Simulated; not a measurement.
# YbAl3 (Pm-3m): equation of state

The task here is to estimate one member of a computed series from the others.

Computed with an electronic-structure code (DFT PBE+U (U_eff = 6 eV on Yb 4f), scalar-relativistic, plane waves, PAW, unless a step's input says otherwise).

### Starting point

Symmetry: Pm-3m, No. 221, cubic system. Conventional cell: a = 4.258 Å, b = 4.258 Å, c = 4.258 Å, α = 90.00°, β = 90.00°, γ = 90.00°. Yb (site symmetry m-3m) is surrounded by 12 Al at 3.01 Å. Al (site symmetry 4/mmm) is surrounded by 4 Yb at 3.01 Å and 8 Al at 3.01 Å.

Coordinates:

```cif
data_structure
_symmetry_space_group_name_H-M 'P 1'
_symmetry_Int_Tables_number 1
_cell_length_a 4.2584
_cell_length_b 4.2584
_cell_length_c 4.2584
_cell_angle_alpha 90.000
_cell_angle_beta 90.000
_cell_angle_gamma 90.000
_cell_volume 77.22
loop_
_atom_site_label
_atom_site_type_symbol
_atom_site_fract_x
_atom_site_fract_y
_atom_site_fract_z
_atom_site_occupancy
Yb1 Yb 0.00000 0.00000 0.00000 1
Al1 Al 0.00000 0.50000 0.50000 1
Al2 Al 0.50000 0.50000 0.00000 1
Al3 Al 0.50000 0.00000 0.50000 1
```

An earlier run at PBE+U (U_eff = 6 eV on Yb 4f) left this cell at 19.306 Å³/atom and 0.00 GPa (10×10×10 mesh).

Volume factors to run: 0.980, 1.020, 0.960, 1.040.

The first run:

File input.yaml:

```yaml
crystal:
  lattice:
    - [4.2298349081, 0.0, 0.0]
    - [0.0, 4.2298349081, 0.0]
    - [0.0, 0.0, 4.2298349081]
  atoms:
    - { symbol: Yb, position: [0.0, 0.0, 0.0] }
    - { symbol: Al, position: [0.0, 0.5, 0.5] }
    - { symbol: Al, position: [0.5, 0.5, 0.0] }
    - { symbol: Al, position: [0.5, 0.0, 0.5] }
basis:
  ecutwfc: 420
  ecutrho_ratio: 4
kpoints:
  mp_grid: { grid: [10, 10, 10] }
hamiltonian:
  xc: pbe
  hubbard: { sites: [{ species: Yb, l: f, u_eff: 6.0 }] }
scf:
  occupations: { method: gaussian, width: 0.05 }
output:
  forces: true
  stress: true
  eigenvalues: true
  populations: true
  hubbard: { sites: [{ species: Yb, l: f }] }
```

The run is started by

```sh
$ dft run input.yaml --threads 4 --pin off --max-ram 10240MiB --backend cpu --events-out ev --progress --plain --runs-dir out
```

Steps of the session up to this table: At 0.980 of the relaxed volume; Scaling the volume by 1.020; Scaling the volume by 0.960; Scaling the volume by 1.040.

One table of the session follows, with a row left open; its other results are not shown here.

It belongs to the step «Energy and pressure against volume». 

```
volume (Å³/atom)  energy (meV/atom)  pressure (GPa)
          18.533               6.66            2.87
          18.920               1.60            1.36
          19.306               0.00            0.00
          19.692                  ?               ?
          20.078               5.75           -2.30
```

**Question.** Estimate the row for volume (Å³/atom) = 19.692.

Worked estimate for «energy (meV/atom)». A straight line through the neighbours (19.306, 0.00) and (20.078, 5.75) gives 0.00 + (5.75 − 0.00) × (19.692 − 19.306) / (20.078 − 19.306) = 2.88; a parabola fitted to 3 rows on both sides gives 1.38.

The run gave: energy (meV/atom): 1.48; pressure (GPa): -1.21. In «energy (meV/atom)» the line misses by +1.40 and the parabola by -0.10.

Caveats from the session: Warnings in the runs' records: filled band counts differ across k points.

Timing: 5 of the runs behind this (PBE+U single point; inputs of 4 atoms) took 24 to 67 s of wall time each (median 27 s), on 4 threads of Intel Xeon at 2.5 GHz (Skylake/Cascade Lake). The hosts were shared, so the times are rough. The program was a development build.
